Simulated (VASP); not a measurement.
Write the native input for VASP 6.6.1 that does the following.

```
Task                   : single point
Functional             : PBE
Potentials or basis    : VASP PAW PBE potentials, release 64 (Ga_d, As)
Cutoff                 : 520 eV
k mesh                 : 5 × 5 × 3
Occupations            : gaussian, width 0.01 eV
Spin                   : no spin polarisation
Dipole correction      : no
Further INCAR settings : ALGO = Fast; EDIFF = 1e-06; NBANDS = 26
```

The structure of GaAs lies in POSCAR:

```
GaAs
1.0
    4.0068678716      0.0000000000      0.0000000000
   -2.0034339358      3.4700904499      0.0000000000
    0.0000000000      0.0000000000      6.6079808916
Ga As
2 2
Direct
    0.3333333333      0.6666666667      1.0000000000
    0.6666666667      0.3333333333      0.5000000000
    0.3333333333      0.6666666667      0.3740000000
    0.6666666667      0.3333333333      0.8740000000
```

Measurements of this composition are mostly on another form, of space group No. 216.

These files were run (other wordings do the same):

INCAR

```
SYSTEM = GaAs
PREC = Accurate
ENCUT = 520
EDIFF = 1E-6
ISMEAR = 0
SIGMA = 0.01
LREAL = .False.
LASPH = .True.
NELM = 80
ALGO = Fast
ISIF = 2
LWAVE = .False.
LCHARG = .True.
GGA = PE
LELF = .True.
LVHAR = .True.
NBANDS = 26
```

KPOINTS

```
regular mesh
0
Gamma
  5 5 3
  0 0 0
```

Potentials or basis: VASP PAW PBE potentials, release 64 (Ga_d, As).

Run with:

```sh
$ cat potpaw_PBE.64/Ga_d/POTCAR potpaw_PBE.64/As/POTCAR > POTCAR
$ mpirun -np 1 vasp_std > vasp.out
```

Results of the run:

```json
{
  "Pressure": "2.3 GPa",
  "Largest force": "0.014 eV/Å",
  "Band gap on the k mesh": "0.39 eV, direct"
}
```

It took 36 s on 1 thread of Intel(R) Xeon(R) Platinum 8259CL CPU @ 2.50GHz (Skylake/Cascade Lake) (shared host), peak memory 0.2 GiB.
